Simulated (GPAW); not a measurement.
# NiO2 (R-3m) in GPAW: notebook

The runs below take NiO2 through band structure, Fermi surface, with LDA, vdW-DF2.

Program: GPAW 26.7.0. These are calculated values, not measurements. Logs are shortened: lines on timing, memory, paths and dates and some standing lists are left out, and cuts for length are marked. The log counts tension as positive stress, the text compression.

## (1) Starting point

It takes space group R-3m (No. 166, trigonal). Conventional cell: a = 2.804 Å, b = 2.804 Å, c = 20.923 Å, α = 90.00°, β = 90.00°, γ = 120.00°. Around Ni (site symmetry -3m) lie 6 O at 1.88 Å. O (site symmetry 3m) has 3 Ni at 1.88 Å as nearest neighbours.

The cell comes from a database or a generator and needn't be the stable form of this composition.

## (2) Band structure, LDA, collinear spin, ferromagnetic start

Input file run.py:

```python
from ase import Atoms
from ase.dft.bandgap import bandgap
from ase.io import write
from ase.units import GPa
from ase.parallel import parprint
from gpaw import GPAW, PW

atoms = Atoms(['Ni', 'O', 'O'],
              cell=[[1.4021288975, 0.8095194964, 6.9742947559],
                    [-1.4021288975, 0.8095194964, 6.9742947559],
                    [0.0, -1.6190389928, 6.9742947559]],
              scaled_positions=[[0.0, 0.0, 0.0],
                                [0.378789, 0.378789, 0.378789],
                                [0.621211, 0.621211, 0.621211]],
              pbc=True)
atoms.set_initial_magnetic_moments([1.0, 0.0, 0.0])

calc = GPAW(mode=PW(800),
            xc='LDA',
            kpts={'size': (7, 7, 7), 'gamma': True},
            occupations={'name': 'fermi-dirac', 'width': 0.05},
            nbands=26,
            convergence={'density': 1e-05, 'energy': 1e-05},
            maxiter=150,
            txt='gpaw.txt')
atoms.calc = calc
energy = atoms.get_potential_energy()
forces = atoms.get_forces()
stress = atoms.get_stress()
calc.write('gs.gpw')
write('result.traj', atoms)
parprint(f'Energy: {energy:.6f} eV')
parprint('Forces (eV/A):')
parprint(forces.round(4))
parprint('Stress (GPa):', (stress / GPa).round(3))
parprint('Moments:', calc.get_magnetic_moments().round(3))
parprint('Fermi level:', round(calc.get_fermi_level(), 4), 'eV')
parprint(f'Gap: {bandgap(calc)[0]:.4f} eV, direct: {bandgap(calc, direct=True)[0]:.4f} eV')

path = atoms.cell.bandpath('GLB1,BZGX,QFP1Z,LP', npoints=80, eps=1e-4)
bs_calc = calc.fixed_density(kpts=path, symmetry='off', nbands=39,
                             convergence={'bands': 'CBM+6.0', 'eigenstates': 1e-6}, txt='bands.txt')
bs = bs_calc.band_structure()
bs.write('bs.json')
parprint(f'Gap on the path: {bandgap(bs_calc)[0]:.4f} eV')
```

Potentials or basis: the program's PAW data sets (release 1.2.1) made for this functional, pw.

On the command line:

```
$ OMP_NUM_THREADS=1 mpirun -n 4 gpaw python run.py
```

gpaw.txt:

```text
__  _  _
 | _ |_)|_||  |
 |__||  | ||/\| - 26.7.0

Input parameters:
  mode=PW(ecut=800.0),
  convergence={'density': 1e-05, 'energy': 1e-05},
  kpts=MonkhorstPack(size=(7, 7, 7), gamma=True),
  maxiter=150,
  nbands=26,
  occupations=Occupations(name='fermi-dirac', width=0.05),
  xc=XC(name='LDA')

Diagonalizing LCAO Hamiltonian
Converting LCAO to pw mode

       O

       O

       Ni

Atoms  # Å, Bohr magnetons
|   | symbol |        x |         y |         z |    initial magnetic moments |
|---|--------|----------|-----------|-----------|-----------------------------|
| 0 |     Ni | 0.000000 |  0.000000 |  0.000000 | ( 0.0000,  0.0000,  1.0000) |
| 1 |      O | 0.000000 | -0.000000 |  7.925358 | ( 0.0000,  0.0000,  0.0000) |
| 2 |      O | 0.000000 | -0.000000 | 12.997526 | ( 0.0000,  0.0000,  0.0000) |

Unit cell  # Å
| periodic |         x |         y |        z |  lengths |    angles |
|----------|-----------|-----------|----------|----------|-----------|
|      yes |  1.402129 |  0.809519 | 6.974295 | 7.159754 | 22.586988 |
|      yes | -1.402129 |  0.809519 | 6.974295 | 7.159754 | 22.586988 |
|      yes |  0.000000 | -1.619039 | 6.974295 | 7.159754 | 22.586988 |

Number of symmetries: 12
Symmetry operations  # r_c * U_cc + t_c -> r_c
|    | kind |            matrix            |
|----|------|------------------------------|
|  0 |  E   |  1, 0, 0,  0, 1, 0,  0, 0, 1 |
|  1 |  σ   |  1, 0, 0,  0, 0, 1,  0, 1, 0 |
|  2 |  σ   |  0, 1, 0,  1, 0, 0,  0, 0, 1 |
|  3 |  C3  |  0, 1, 0,  0, 0, 1,  1, 0, 0 |
|  4 |  C3  |  0, 0, 1,  1, 0, 0,  0, 1, 0 |
|  5 |  σ   |  0, 0, 1,  0, 1, 0,  1, 0, 0 |
|  6 |  C2  |  0, 0,-1,  0,-1, 0, -1, 0, 0 |
|  7 |  S6  |  0, 0,-1, -1, 0, 0,  0,-1, 0 |
|  8 |  S6  |  0,-1, 0,  0, 0,-1, -1, 0, 0 |
|  9 |  C2  |  0,-1, 0, -1, 0, 0,  0, 0,-1 |
| 10 |  C2  | -1, 0, 0,  0, 0,-1,  0,-1, 0 |
| 11 |  i   | -1, 0, 0,  0,-1, 0,  0, 0,-1 |

BZ-sampling:
  Number of BZ points: 343
  Number of IBZ points: 44

  Monkhorst-Pack size: [7, 7, 7]
  Monkhorst-Pack shift: [0, 0, 0]

K-points  # in reciprocal-cell coordinates
|     |                                coordinates |     weight |
|-----|--------------------------------------------|------------|
|   0 | (  0.00000000,   0.00000000,   0.00000000) | 0.00291545 |
|   1 | (  0.14285714,   0.00000000,  -0.14285714) | 0.01749271 |
|   2 | (  0.14285714,   0.00000000,   0.00000000) | 0.01749271 |
|   3 | (  0.14285714,   0.14285714,  -0.14285714) | 0.01749271 |
|   4 | (  0.14285714,   0.14285714,   0.00000000) | 0.01749271 |
|   5 | (  0.14285714,   0.14285714,   0.14285714) | 0.00583090 |
|   6 | (  0.28571429,  -0.14285714,  -0.14285714) | 0.01749271 |
|   7 | (  0.28571429,   0.00000000,  -0.28571429) | 0.01749271 |
|   8 | (  0.28571429,   0.00000000,  -0.14285714) | 0.03498542 |
|   9 | (  0.28571429,   0.00000000,   0.00000000) | 0.01749271 |
| ... |                                            |            |
|  43 | (  0.42857143,   0.42857143,   0.42857143) | 0.00583090 |

Plane wave coefficients: 2477
Cutoff: 800.0 eV

Spin-components: 2 (collinear spins)
Bands:           26
Projectors:      16
Spin-degeneracy: 1
Datatype:        complex128

Parallelization:
  kpt:    4
  domain: 1
  band:   1

Density:
  Valence electrons: 28.0
  Components: 2
  Grid points: [48 48 48]
  Charge: 0.0  # |e|

Potential:
  Grid points: [48 48 48]

species:
  Ni:
    name:    Nickel
    Z:       28.0
    valence: 16
    core:    12
    charge:  0.0  # [|e|]
    compensation charges:
      type: gauss
      rc: 0.36  # [Å]
      lmax: 2
    cutoffs:
      filter: 2.14  # [Å]
      core: 1.98  # [Å]
    projectors
    | kind |    occ | energy [eV] | rcut [Å] |
    |------|--------|-------------|----------|
    |   4s |  2.000 |      -5.858 |    1.164 |
    |   3p |  6.000 |     -71.266 |    1.207 |
    |   4p |  0.000 |      -1.338 |    1.207 |
    |   3d |  8.000 |      -9.141 |    1.138 |
    |    s |        |      21.353 |    1.164 |
    |    d |        |      18.071 |    1.138 |

    Using partial waves for Ni as LCAO basis

  O:
    name:    Oxygen
    Z:       8.0
    valence: 6
    core:    2
    charge:  0.0  # [|e|]
    compensation charges:
      type: gauss
      rc: 0.21  # [Å]
      lmax: 2
    cutoffs:
      filter: 1.17  # [Å]
      core: 0.83  # [Å]
    projectors
    | kind |    occ | energy [eV] | rcut [Å] |
    |------|--------|-------------|----------|
    |   2s |  2.000 |     -23.752 |    0.688 |
    |   2p |  4.000 |      -9.195 |    0.598 |
    |    s |        |       3.459 |    0.688 |
    |    p |        |      18.016 |    0.598 |
    |    d |        |       0.000 |    0.619 |

    Using partial waves for O as LCAO basis

Reference energy: -45356.412007  # eV

eigensolver:
  PPCG
  Converge bands: occupied
  niter=2

density mixing:
  MSR1-Mixer
  Pratt-step length: 0.05
  Maximum mixing coefficient: 0.75
  Old densities: 10
  SVD Regularization: 0.005
  Good broyden scale: 1.0
  Trust region scale: 1.0
  Backstep threshold: 4.0
  History deletion threshold: 6.0
  Fourier metric: weight=20.0, sigma=0.015

occupation numbers:
  Fermi-Dirac:
    width: 0.0500  # eV

poisson solver:
  ecut: 6400.0  # eV

xc functional:
  name: None

convergence criteria:
- Maximum integral of absolute [dens]ity change: 1e-05 electrons / valence electron
- Maximum [total energy] change in last 3 cyles: 1e-05 eV / valence electron
- Maximum integral of absolute [eigenst]ate change: 4e-08 eV^2 / valence electron
maximum number of iterations: 150

SCF iterations
|iter     | |      energy | eigst |  dens |  magmom |
|---------|-|-------------|-------|-------|---------|
|iter:   1| |  -23.653552 | +0.33 |       |  +1.0002|
|iter:   2| |  -22.895936 | -1.75 | -0.91 |  +0.9502|
|iter:   3| |  -22.370406 | -2.24 | -1.01 |  +0.7138|
|iter:   4| |  -22.343375 | -2.71 | -1.28 |  +0.4034|
|iter:   5| |  -22.329353 | -3.15 | -1.49 |  +0.1223|
|iter:   6| |  -22.333165 | -3.76 | -1.91 |  -0.0202|
|iter:   7| |  -22.333970 | -5.00 | -2.40 |  -0.0141|
|iter:   8| |  -22.334222 | -5.43 | -2.75 |  -0.0028|
|iter:   9| |  -22.334228c| -6.64 | -3.37 |  -0.0001|
|iter:  10| |  -22.334229c| -7.72c| -3.93 |  +0.0002|
|iter:  11| |  -22.334229c| -8.15c| -4.53 |  +0.0000|
|iter:  12| |  -22.334229c| -8.63c| -5.24c|  +0.0000|

Converged in 12 steps
Energy contributions relative to reference atoms: (reference = -45356.412007)

Energy contributions:
  Kinetic:          14.214643
  Coulomb:         -15.355585
  Zero:              0.330908
  External:          0.000000
  Xc:              -21.524193
  Entropy:          -0.000001
  Spinorbit:         0.000000
  ----------------------------
  Free energy:     -22.334229
  Extrapolated:    -22.334229

dipole moment: (0.000000, 0.000000, -44.250793)  # |e|*Ang

Total magnetic moment: (0.000000, 0.000000, 0.000011)

Local magnetic moments
|        x |        y |        z |
|----------|----------|----------|
| 0.000000 | 0.000000 | 0.000001 |  # Ni   0
| 0.000000 | 0.000000 | 0.000000 |  # O    1
| 0.000000 | 0.000000 | 0.000000 |  # O    2

Fermi level: -0.454
Eigenvalues  # (at kpt = [0.000, 0.000, 0.000])
| band index |      eig [eV] | occ [0-1] |      eig [eV] | occ [0-1] |
|------------|---------------|-----------|---------------|-----------|
|          0 |       -65.188 |     1.000 |       -65.188 |     1.000 |
|        ... |               |           |               |           |
|          6 |        -6.457 |     1.000 |        -6.457 |     1.000 |
|          7 |        -6.385 |     1.000 |        -6.385 |     1.000 |
|          8 |        -3.032 |     1.000 |        -3.032 |     1.000 |
|          9 |        -3.026 |     1.000 |        -3.026 |     1.000 |
|         10 |        -2.400 |     1.000 |        -2.400 |     1.000 |
|         11 |        -2.082 |     1.000 |        -2.082 |     1.000 |
[... 8 lines left out ...]
|         20 |        18.393 |     0.000 |        18.393 |     0.000 |
|         21 |        18.393 |     0.000 |        18.393 |     0.000 |
|        ... |               |           |               |           |
|         25 |        23.457 |     0.000 |        23.457 |     0.000 |

Gap: 1.232 eV
Transition (v -> c):
  (s=1, k=37, n=13, [0.43, 0.43, -0.43]) -> (s=1, k=41, n=14, [0.43, 0.43, 0.14])
Direct/indirect transitions are different
Direct gap: 1.552 eV
Transition at: (s=0->1, k=41, n=13, [0.43, 0.43, 0.14])

Forces  # eV/Ang
|        x |        y |        z |
|----------|----------|----------|
|  0.00000 |  0.00000 |  0.00000 |  # Ni   0
| -0.00000 |  0.00000 | -0.83491 |  # O    1
|  0.00000 | -0.00000 |  0.83491 |  # O    2

Stress tensor  # eV/Ang^3
|         x |         y |        z |
|-----------|-----------|----------|
|  0.045349 | -0.000000 | 0.000000 |
| -0.000000 |  0.045349 | 0.000000 |
|  0.000000 |  0.000000 | 0.034437 |

# Writing to gs.gpw (mode='')
```

Wall time 4.1 min (4 MPI ranks of Arm Neoverse V2, shared host); peak memory 0.6 GiB.

What came out:

```yaml
Free_energy: -22.3342 eV
Pressure: -6.7 GPa
Largest_force: 0.835 eV/Å
Band_gap_on_the_k_mesh: 1.23 eV, indirect (least direct gap 1.55 eV)
Band_gap_along_the_path: 1.23 eV, indirect (least direct gap 1.43 eV)
Net_moment: 0.00 μB per cell
```

Forces in eV/Å, atoms in the order of the input:
```
Ni   0.000  0.000  0.000
O    0.000  0.000 -0.835
O    0.000  0.000  0.835
```

Levels at the corners of the path, in eV from the valence-band top:
Spin up:
| point | band 10 | band 11 | band 12 | band 13 | band 14 | band 15 | band 16 | band 17 |
| --- | --- | --- | --- | --- | --- | --- | --- | --- |
| Γ | -1.96 | -1.33 | -1.02 | -1.02 | -0.10 | 2.35 | 2.35 | 6.92 |
| L | -2.66 | -1.78 | -1.55 | -1.50 | -0.88 | 1.72 | 2.24 | 11.88 |
| B1 | -3.31 | -2.78 | -1.62 | -0.64 | -0.56 | 1.57 | 1.59 | 13.89 |
| B | -3.31 | -2.78 | -1.62 | -0.64 | -0.56 | 1.57 | 1.59 | 13.89 |
| Z | -1.96 | -1.39 | -1.02 | -1.02 | -0.08 | 2.35 | 2.35 | 7.76 |
| Γ | -1.96 | -1.33 | -1.02 | -1.02 | -0.10 | 2.35 | 2.35 | 6.92 |
| X | -3.32 | -2.79 | -1.62 | -0.62 | -0.58 | 1.57 | 1.58 | 14.00 |
| Q | -3.32 | -2.79 | -1.62 | -0.62 | -0.58 | 1.57 | 1.58 | 14.00 |
| F | -2.66 | -1.78 | -1.55 | -1.50 | -0.88 | 1.71 | 2.23 | 12.10 |
| P1 | -2.67 | -1.79 | -1.54 | -1.49 | -0.88 | 1.71 | 2.23 | 11.89 |
| Z | -1.96 | -1.39 | -1.02 | -1.02 | -0.08 | 2.35 | 2.35 | 7.76 |
| L | -2.66 | -1.78 | -1.55 | -1.50 | -0.88 | 1.72 | 2.24 | 11.88 |
| P | -2.67 | -1.79 | -1.54 | -1.49 | -0.88 | 1.71 | 2.23 | 11.89 |
Spin down:
```
point  band 10  band 11  band 12  band 13  band 14  band 15  band 16  band 17
    Γ    -1.96    -1.33    -1.02    -1.02    -0.10     2.35     2.35     6.92
    L    -2.66    -1.78    -1.55    -1.50    -0.88     1.72     2.24    11.88
   B1    -3.31    -2.78    -1.62    -0.64    -0.56     1.57     1.59    13.89
    B    -3.31    -2.78    -1.62    -0.64    -0.56     1.57     1.59    13.89
    Z    -1.96    -1.39    -1.02    -1.02    -0.08     2.35     2.35     7.76
    Γ    -1.96    -1.33    -1.02    -1.02    -0.10     2.35     2.35     6.92
    X    -3.32    -2.79    -1.62    -0.62    -0.58     1.57     1.58    14.00
    Q    -3.32    -2.79    -1.62    -0.62    -0.58     1.57     1.58    14.00
    F    -2.66    -1.78    -1.55    -1.50    -0.88     1.71     2.23    12.10
   P1    -2.67    -1.79    -1.54    -1.49    -0.88     1.71     2.23    11.89
    Z    -1.96    -1.39    -1.02    -1.02    -0.08     2.35     2.35     7.76
    L    -2.66    -1.78    -1.55    -1.50    -0.88     1.72     2.24    11.88
    P    -2.67    -1.79    -1.54    -1.49    -0.88     1.71     2.23    11.89
```

Caveat: the stock nickel data set gives pressures a few GPa off other programs; the run has no moments, though such compounds are often magnetic; a magnetic state may lie lower; the program warned that so skewed a cell can give wrong results.

(Part 1 of 2 ends here.)
